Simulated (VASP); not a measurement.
# CaMg2Bi2 (P-3m1) in VASP: a series of runs

One crystal, CaMg2Bi2, is run at these levels: PBE; tasks: single point.

Everything below comes from runs of VASP 6.6.1. Logs are shortened: lines on timing, memory, paths and dates and some standing lists are left out, and cuts for length are marked.

## (1) The structure

It takes space group P-3m1 (No. 164, trigonal). Conventional cell: a = 4.791 Å, b = 4.791 Å, c = 7.732 Å, α = 90.00°, β = 90.00°, γ = 120.00°. Ca (site symmetry -3m) is surrounded by 6 Bi at 3.33 Å. Around Mg (site symmetry 3m) lie 4 Bi at 2.95 to 3.00 Å. Around Bi (site symmetry 3m) lie 4 Mg at 2.95 to 3.00 Å and 3 Ca at 3.33 Å.

The cell is a database's computed one.

## (2) Single point, PBE

Input file INCAR:

```
SYSTEM = CaMg2Bi2
  PREC = Accurate
  ENCUT = 520
  EDIFF = 1E-6
  ISMEAR = 0
  SIGMA = 0.02
  LREAL = .False.
  LASPH = .True.
  NELM = 100
  ALGO = Fast
  ISIF = 2
  LWAVE = .False.
  LCHARG = .False.
  GGA = PE
  NBANDS = 30
```

Input file KPOINTS:

```
Automatic mesh
0
Gamma
  12 12 6
  0 0 0
```

Input file POSCAR:

```
CaMg2Bi2
1.0
    4.7907586365      0.0000000000      0.0000000000
   -2.3953793182      4.1489186826      0.0000000000
    0.0000000000      0.0000000000      7.7321918703
Ca Mg Bi
1 2 2
Direct
    0.0000000000      0.0000000000      0.0000000000
    0.6666666667      0.3333333333      0.3719763607
    0.3333333333      0.6666666667      0.6280236393
    0.3333333333      0.6666666667      0.2395512776
    0.6666666667      0.3333333333      0.7604487224
```

Potentials or basis: VASP PAW PBE potentials, release 64 (Ca_sv, Mg, Bi_d).

The run is started by

```
$ cat potpaw_PBE.64/Ca_sv/POTCAR potpaw_PBE.64/Mg/POTCAR potpaw_PBE.64/Bi_d/POTCAR > POTCAR
$ mpirun -np 1 vasp_std > vasp.out
```

OUTCAR:

```text
SYSTEM = CaMg2Bi2
   PREC = Accurate
   ENCUT = 520
   EDIFF = 1E-6
   ISMEAR = 0
   LREAL = .False.
   LASPH = .True.
   NELM = 100
   ISIF = 2
   GGA = PE

 ion  position               nearest neighbor table
   1  0.000  0.000  0.000-   4 3.33   5 3.33   4 3.33   5 3.33   5 3.33   4 3.33
   2  0.667  0.333  0.372-   4 2.95   4 2.95   4 2.95   5 3.00   3 3.40   3 3.40   3 3.40
   3  0.333  0.667  0.628-   5 2.95   5 2.95   5 2.95   4 3.00   2 3.40   2 3.40   2 3.40
   4  0.333  0.667  0.240-   2 2.95   2 2.95   2 2.95   3 3.00   1 3.33   1 3.33   1 3.33
   5  0.667  0.333  0.760-   3 2.95   3 2.95   3 2.95   2 3.00   1 3.33   1 3.33   1 3.33

  LATTYP: Found a hexagonal cell.
 ALAT       =     4.7907586365
 C/A-ratio  =     1.6139806776

  Lattice vectors:

 A1 = (   4.7907586365,   0.0000000000,   0.0000000000)
 A2 = (  -2.3953793182,   4.1489186826,   0.0000000000)
 A3 = (   0.0000000000,   0.0000000000,   7.7321918703)

Analysis of symmetry for initial positions (statically):
=====================================================================
 Subroutine PRICEL returns:
 Original cell was already a primitive cell.

 Routine SETGRP: Setting up the symmetry group for a
 hexagonal supercell.

 Subroutine GETGRP returns: Found 12 space group operations
 (whereof 12 operations were pure point group operations)
 out of a pool of 24 trial point group operations.

The static configuration has the point symmetry D_3d.

Analysis of symmetry for dynamics (positions and initial velocities):
=====================================================================
 Subroutine PRICEL returns:
 Original cell was already a primitive cell.

 Routine SETGRP: Setting up the symmetry group for a
 hexagonal supercell.

 Subroutine GETGRP returns: Found 12 space group operations
 (whereof 12 operations were pure point group operations)
 out of a pool of 24 trial point group operations.

The dynamic configuration has the point symmetry D_3d.

 Subroutine INISYM returns: Found 12 space group operations
 (whereof 12 operations are pure point group operations),
 and found     1 'primitive' translations

----------------------------------------------------------------------------------------

                                     Primitive cell

  volume of cell :     153.6887

  direct lattice vectors                    reciprocal lattice vectors
     4.790758636  0.000000000  0.000000000     0.208735208  0.120513328  0.000000000
    -2.395379318  4.148918683  0.000000000     0.000000000  0.241026657  0.000000000
     0.000000000  0.000000000  7.732191870     0.000000000  0.000000000  0.129329434

  length of vectors
     4.790758636  4.790758636  7.732191870     0.241026657  0.241026657  0.129329434

  position of ions in fractional coordinates (direct lattice)
     0.000000000  0.000000000  0.000000000
     0.666666667  0.333333333  0.371976361
     0.333333333  0.666666667  0.628023639
     0.333333333  0.666666667  0.239551278
     0.666666667  0.333333333  0.760448722

  ion indices of the primitive-cell ions
   primitive index   ion index
                 1           1
                 2           2
                 3           3
                 4           4
                 5           5

----------------------------------------------------------------------------------------

 KPOINTS: Automatic mesh

Automatic generation of k-mesh.
 Grid dimensions read from file:
 generate k-points for:   12   12    6

 Generating k-lattice:

  Cartesian coordinates                     Fractional coordinates (reciprocal lattice)
     0.017394601  0.010042777  0.000000000     0.083333333  0.000000000  0.000000000
     0.000000000  0.020085555  0.000000000     0.000000000  0.083333333  0.000000000
     0.000000000  0.000000000  0.021554906     0.000000000  0.000000000  0.166666667

  Length of vectors
     0.020085555  0.020085555  0.021554906

  Shift w.r.t. Gamma in fractional coordinates (k-lattice)
     0.000000000  0.000000000  0.000000000

 Subroutine IBZKPT returns following result:
 ===========================================

 Found    100 irreducible k-points:

 Following reciprocal coordinates:
            Coordinates               Weight
  0.000000  0.000000  0.000000      1.000000
  0.083333  0.000000  0.000000      6.000000
  0.166667 -0.000000  0.000000      6.000000
  0.250000 -0.000000  0.000000      6.000000
  0.333333 -0.000000  0.000000      6.000000
  0.416667  0.000000  0.000000      6.000000
[... 16 lines left out ...]
  0.166667 -0.000000  0.166667      6.000000
  0.000000  0.166667  0.166667      6.000000
 [... further k-points ...]
   k-points           NKPTS =    100   k-points in BZ     NKDIM =    100   number of bands    NBANDS=     30
   number of dos      NEDOS =    301   number of ions     NIONS =      5
   total plane-waves  NPLWV =  77760
   dimension x,y,z NGX =    36 NGY =   36 NGZ =   60
   dimension x,y,z NGXF=    72 NGYF=   72 NGZF=  120
   ions per type =               1   2   2
   NGX,Y,Z   is equivalent  to a cutoff of  12.49, 12.49, 12.90 a.u.
   NGXF,Y,Z  is equivalent  to a cutoff of  24.98, 24.98, 25.80 a.u.
 SYSTEM =  CaMg2Bi2
   PREC   = accura    normal or accurate (medium, high low for compatibility)
   ISTART =      0    job   : 0-new  1-cont  2-samecut
   ICHARG =      2    charge: 1-file 2-atom 10-const
   ISPIN  =      1    spin polarized calculation?
   LNONCOLLINEAR =      F non collinear calculations
   LSORBIT =      F    spin-orbit coupling
   LASPH  =      T    aspherical Exc in radial PAW
   ENCUT  =  520.0 eV  38.22 Ry    6.18 a.u.   8.91  8.91 14.38*2*pi/ulx,y,z
   NELM   =    100;   NELMIN=  2; NELMDL= -5     # of ELM steps
   EDIFF  = 0.1E-05   stopping-criterion for ELM
   LREAL  =      F    real-space projection
   EDIFFG = 0.1E-04   stopping-criterion for IOM
   NSW    =      0    number of steps for IOM
   IBRION =     -1    ionic relax: 0-MD 1-quasi-New 2-CG
   NFREE  =      0    steps in history (QN), initial steepest desc. (CG)
   ISIF   =      2    stress and relaxation
   ISYM   =      2    0-nonsym 1-usesym 2-fastsym
   POTIM  = 0.5000    time-step for ionic-motion
   TEBEG  =    0.0;   TEEND  =   0.0 temperature during run
   PSTRESS=    0.0 pullay stress
   NELECT =      44.0000    total number of electrons
   NUPDOWN=      -1.0000    fix difference up-down
   EMIN   =  10.00;   EMAX   =-10.00  energy-range for DOS
   EFERMI =   0.00;   METHOD = LEGACY
   ISMEAR =     0;   SIGMA  =   0.02  broadening in eV -4-tet -1-fermi 0-gaus
   EFERMI_NEDOS =   21; number of points for ismear=-14 and -15
   IALGO  =     68    algorithm
   IMIX   =      4    mixing-type and parameters
     AMIX     =   0.40;   BMIX     =  1.00
     AMIX_MAG =   1.60;   BMIX_MAG =  1.00
  volume/ion in A,a.u.               =      30.74       207.43
  Fermi-wavevector in a.u.,A,eV,Ry     =   1.078976  2.038969 15.839755  1.164189
  Thomas-Fermi vector in A             =   2.214929
   LORBIT       =      0    0 simple, 1 ext, 2 COOP (PROOUT), +10 PAW based schemes
   GGA     = PE    functional components
   LHFCALC =     F    Hartree Fock is set to
   AEXX    =    0.0000 exact exchange contribution
   IVDW    =     0    specifies the selected vdW correction
   LEPSILON=     F    determine dielectric tensor
   LRPA    =     F    only Hartree local field effects (RPA)
 non-spin polarized calculation
 RMM-DIIS sequential band-by-band and
 Gauss-broadening in eV      SIGMA  =   0.02
  energy-cutoff  :      520.00
  volume of cell :      153.69
 maximum number of plane-waves:      4173
   NGX = 17   NGY = 17   NGZ = 29

 number of electron      43.9999993 magnetization

 Free energy of the ion-electron system (eV)
  ---------------------------------------------------
  ext. energy  EPLUGINS =         0.00000000
  ---------------------------------------------------
  free energy    TOTEN  =       -15.49302269 eV

  energy without entropy =      -15.49302269  energy(sigma->0) =      -15.49302269

 E-fermi :   4.2845     XC(G=0):  -8.7304

 val. band max:        4.0984724553   @ k =   0.0000   0.0000   0.0000
 cond. band min:       4.5205662881   @ k =   0.0000   0.0000   0.0000
 fundamental gap:      0.4220938328
 Fermi energy:         4.2845035370

 k-point     1 :       0.0000    0.0000    0.0000
  band No.  band energies     occupation
      1     -37.5968      2.00000
      2     -18.6138      2.00000
      3     -18.6138      2.00000
      4     -18.6130      2.00000
      5     -17.8741      2.00000
      6     -17.8741      2.00000
[... 22 lines left out ...]
     29       6.9511      0.00000
     30       7.7159      0.00000

 k-point     2 :       0.0833    0.0000    0.0000
  band No.  band energies     occupation
      1     -37.5968      2.00000
      2     -18.6140      2.00000
      3     -18.6140      2.00000
      4     -18.6134      2.00000
      5     -17.8738      2.00000
      6     -17.8731      2.00000
[... 22 lines left out ...]
     29       6.9685      0.00000
     30       7.6589      0.00000

 k-point     3 :       0.1667   -0.0000    0.0000
  band No.  band energies     occupation
      1     -37.5967      2.00000
      2     -18.6156      2.00000
      3     -18.6145      2.00000
      4     -18.6133      2.00000
      5     -17.8730      2.00000
      6     -17.8704      2.00000
[... 22 lines left out ...]
     29       7.2948      0.00000
     30       7.8160      0.00000

 k-point     4 :       0.2500   -0.0000    0.0000
  band No.  band energies     occupation
      1     -37.5966      2.00000
      2     -18.6180      2.00000
      3     -18.6151      2.00000
      4     -18.6129      2.00000
      5     -17.8717      2.00000
      6     -17.8666      2.00000
[... 616 lines left out ...]
     29       7.3918      0.00000
     30       7.5316      0.00000

 k-point    23 :       0.1667   -0.0000    0.1667
  band No.  band energies     occupation
      1     -37.5967      2.00000
      2     -18.6155      2.00000
      3     -18.6145      2.00000
      4     -18.6133      2.00000
      5     -17.8720      2.00000
      6     -17.8708      2.00000
[... 22 lines left out ...]
     29       7.4598      0.00000
     30       8.1882      0.00000

 k-point    24 :       0.0000    0.1667    0.1667
  band No.  band energies     occupation
      1     -37.5967      2.00000
      2     -18.6156      2.00000
      3     -18.6145      2.00000
      4     -18.6133      2.00000
      5     -17.8733      2.00000
      6     -17.8693      2.00000
[... 22 lines left out ...]
     29       7.4365      0.00000
     30       7.8098      0.00000

 [... further k-points ...]

------------------------ aborting loop because EDIFF is reached ----------------------------------------

  FORCE on cell =-STRESS in cart. coord.  units (eV):
  Direction    XX          YY          ZZ          XY          YZ          ZX
  --------------------------------------------------------------------------------------
  -------------------------------------------------------------------------------------
  Total       -0.1156802     -0.1156802     -0.1077982     -0.0000000      0.0000000      0.0000000
  in kB       -1.2059463     -1.2059463     -1.1237776     -0.0000000      0.0000000      0.0000000
  external PRESSURE =      -1.1785567 kB  Pullay stress =       0.0000000 kB

 VOLUME and BASIS-vectors are now :
 -----------------------------------------------------------------------------
  energy-cutoff  :      520.00
  volume of cell :      153.69
      direct lattice vectors                 reciprocal lattice vectors
     4.790758636  0.000000000  0.000000000     0.208735208  0.120513328  0.000000000
    -2.395379318  4.148918683  0.000000000     0.000000000  0.241026657  0.000000000
     0.000000000  0.000000000  7.732191870     0.000000000  0.000000000  0.129329434

 POSITION                                       TOTAL-FORCE (eV/Angst)
 -----------------------------------------------------------------------------------
      0.00000      0.00000      0.00000         0.000000      0.000000      0.000000
      2.39538      1.38297      2.87619        -0.000000     -0.000000      0.005744
     -0.00000      2.76595      4.85600        -0.000000      0.000000     -0.005744
     -0.00000      2.76595      1.85226         0.000000      0.000000      0.014540
      2.39538      1.38297      5.87994        -0.000000     -0.000000     -0.014540
 -----------------------------------------------------------------------------------
    total drift:                                0.000000      0.000000      0.000000

  FREE ENERGIE OF THE ION-ELECTRON SYSTEM (eV)
  ---------------------------------------------------
  free  energy   TOTEN  =       -15.4930226862 eV

  energy  without entropy=      -15.4930226862  energy(sigma->0) =      -15.49302269
```

It took 25 min on 1 thread of Intel Xeon Platinum 8375C at 2.90GHz (Ice Lake), shared host; peak memory 0.6 GiB.

What came out:

- Free energy: -15.4930 eV
- Pressure: -0.1 GPa
- Largest force: 0.015 eV/Å
- Band gap on the k mesh: 0.42 eV, direct

Forces in eV/Å, atoms in the order of the input:
```
Ca   0.000  0.000  0.000
Mg   0.000  0.000  0.006
Mg   0.000  0.000 -0.006
Bi   0.000  0.000  0.015
Bi   0.000  0.000 -0.015
```

Levels at points of the mesh, in eV from the valence-band top:
```
           k point  band 19  band 20  band 21  band 22  band 23  band 24  band 25  band 26
(0.00, 0.00, 0.00)    -1.17    -0.09    -0.09     0.00     0.42     0.84     2.14     2.32
(0.50, 0.00, 0.00)    -2.58    -1.85    -1.75    -1.11     0.71     2.09     2.24     3.26
(0.00, 0.00, 0.50)    -0.87    -0.87    -0.58    -0.58     0.95     1.59     2.19     2.19
(0.50, 0.00, 0.50)    -1.78    -1.70    -1.16    -1.09     1.21     1.24     1.50     2.08
```

Caveat: spin-orbit coupling is left out, which as a rule narrows the gap of such compounds by several tenths of an eV. A k mesh can miss the band edges.

## (3) Single point, PBE

This run uses another cell than the first one, of 30.34 Å³/atom, 0.987 times its volume.

Input file INCAR:

```
PREC = Accurate ; ENCUT = 520
EDIFF = 1E-6 ; ISMEAR = 0
SIGMA = 0.1 ; LREAL = F
LASPH = T ; NELM = 100
ALGO = Fast ; ISIF = 2
LWAVE = F ; LCHARG = F
GGA = PE ; NBANDS = 30
```

Input file KPOINTS:

```
regular mesh
0
Gamma
  6 6 2
```

Input file POSCAR:

```
CaMg2Bi2
1.0
    4.7611420000      0.0000000000      0.0000000000
   -2.3805710000      4.1232700000      0.0000000000
    0.0000000000      0.0000000000      7.7286090000
Ca Mg Bi
1 2 2
Direct
    0.0000000000      0.0000000000      0.0000000000
    0.6666670000      0.3333330000      0.3723420000
    0.3333330000      0.6666670000      0.6276580000
    0.3333330000      0.6666670000      0.2418160000
    0.6666670000      0.3333330000      0.7581840000
```

Potentials or basis: VASP PAW PBE potentials, release 64 (Ca_sv, Mg, Bi_d).

The run is started by

```
$ cat potpaw_PBE.64/Ca_sv/POTCAR potpaw_PBE.64/Mg/POTCAR potpaw_PBE.64/Bi_d/POTCAR > POTCAR
$ mpirun -np 1 vasp_std > vasp.out
```

Run time: 2.7 min. Hardware: 1 thread of AMD EPYC 7R13 (Zen 3), shared host; peak memory 0.27 GiB.

Results (log left out):

- Free energy: -15.4736 eV
- Pressure: 0.5 GPa
- Largest force: 0.088 eV/Å
- Band gap on the k mesh: 0.49 eV, direct

Forces in eV/Å, atoms in the order of the input:
```
Ca   0.000  0.000  0.000
Mg   0.000  0.000  0.003
Mg   0.000  0.000 -0.003
Bi   0.000  0.000 -0.088
Bi   0.000  0.000  0.088
```

Stress tensor (GPa, compression positive):
```
0.52 0.00 0.00
0.00 0.52 0.00
0.00 0.00 0.34
```

Levels at points of the mesh, in eV from the valence-band top:
```csv
k point,band 18,band 19,band 20,band 21,band 22,band 23,band 24,band 25,band 26,band 27
"(0.00, 0.00, 0.00)",-1.16,-1.16,-0.07,-0.07,0.00,0.49,0.90,2.13,2.34,2.34
"(0.50, 0.00, 0.00)",-3.49,-2.59,-1.86,-1.75,-1.11,0.73,2.14,2.25,3.30,3.31
"(0.00, 0.00, 0.50)",-2.43,-0.85,-0.85,-0.58,-0.58,1.02,1.63,2.21,2.21,3.36
"(0.50, 0.00, 0.50)",-4.02,-1.81,-1.72,-1.14,-1.10,1.21,1.24,1.55,2.11,2.96
```

Caveat: spin-orbit coupling is left out, which as a rule narrows the gap of such compounds by several tenths of an eV.
